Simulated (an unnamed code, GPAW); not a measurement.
This is a calculation of CsBr for the unnamed code. The cell comes from a database or a generator and needn't be the stable form of this composition.

File input.yaml:

```yaml
crystal:
  lattice:
    - [5.17748543, 0.0, 0.0]
    - [2.588742715, 4.4838339101, 0.0]
    - [2.588742715, 1.4946113034, 4.2273991514]
  atoms:
    - { symbol: Cs, position: [0.996488, 0.001461, 0.004111] }
    - { symbol: Br, position: [0.500502, 0.49809, 0.498975] }
kpoints:
  mp_grid: { grid: [6, 6, 6] }
scf:
  occupations: { method: gaussian, width: 0.01 }
hamiltonian:
  xc: pbesol
  pseudopotentials: { kind: all_electron, lapw: { basis_error: 0.001 } }
output:
  forces: true
  stress: true
  eigenvalues: true
```

Potentials or basis: all-electron LAPW, scalar-relativistic.

The run is started by

```sh
$ dft run input.yaml --threads 1 --pin off --max-ram 3072MiB --backend cpu --events-out ev --progress --plain --runs-dir out
```

Q: What does the same run look like in GPAW 26.7.0 (ASE script)? Potentials or basis there: PAW data sets generated for this functional, cutoff 600 eV.

A: As run (cutoffs and basis follow the program's own potentials, and thresholds, step limits or extra output files can differ):

run.py

```python
from ase.dft.bandgap import bandgap
from ase.io import read, write
from ase.units import GPa
from gpaw import GPAW, PW, setup_paths

setup_paths.insert(0, '.')

atoms = read('POSCAR')

calc = GPAW(mode=PW(600),
            xc='PBEsol',
            kpts={'size': (6, 6, 6), 'gamma': True},
            occupations={'name': 'methfessel-paxton', 'order': 0, 'width': 0.01},
            nbands=16,
            convergence={'density': 1e-05, 'energy': 1e-05},
            maxiter=150,
            txt='gpaw.txt')
atoms.calc = calc
energy = atoms.get_potential_energy()
forces = atoms.get_forces()
stress = atoms.get_stress()
calc.write('gs.gpw')
write('result.traj', atoms)
print(f'Energy: {energy:.6f} eV')
print('Forces (eV/A):')
print(forces.round(4))
print('Stress (GPa):', (stress / GPa).round(3))
print('Fermi level:', round(calc.get_fermi_level(), 4), 'eV')
print(f'Gap: {bandgap(calc)[0]:.4f} eV, direct: {bandgap(calc, direct=True)[0]:.4f} eV')
```

POSCAR

```
CsBr
1.0
    5.1774854300      0.0000000000      0.0000000000
    2.5887427150      4.4838339101      0.0000000000
    2.5887427150      1.4946113034      4.2273991514
Cs Br
1 1
Direct
    0.9964880000      0.0014610000      0.0041110000
    0.5005020000      0.4980900000      0.4989750000
```

Potentials or basis: PAW data sets generated in the run's folder for this functional, pw.

Launch:

```sh
$ gpaw-setup -f PBEsol Br Cs
$ OMP_NUM_THREADS=1 python run.py
```

Both were run:

|  | unnamed code | GPAW |
| --- | --- | --- |
| Pressure | -0.6 GPa | -0.5 GPa |

Where the unnamed code's input types no cutoff or centring, it takes its own default and a Γ-centred mesh.

Pressure is positive in compression.

Wall times with 2 atoms in the input: PBEsol single point in the unnamed code, 29 s, on one thread of Arm Neoverse V2. The hosts were shared with other jobs. The unnamed code was a development build.
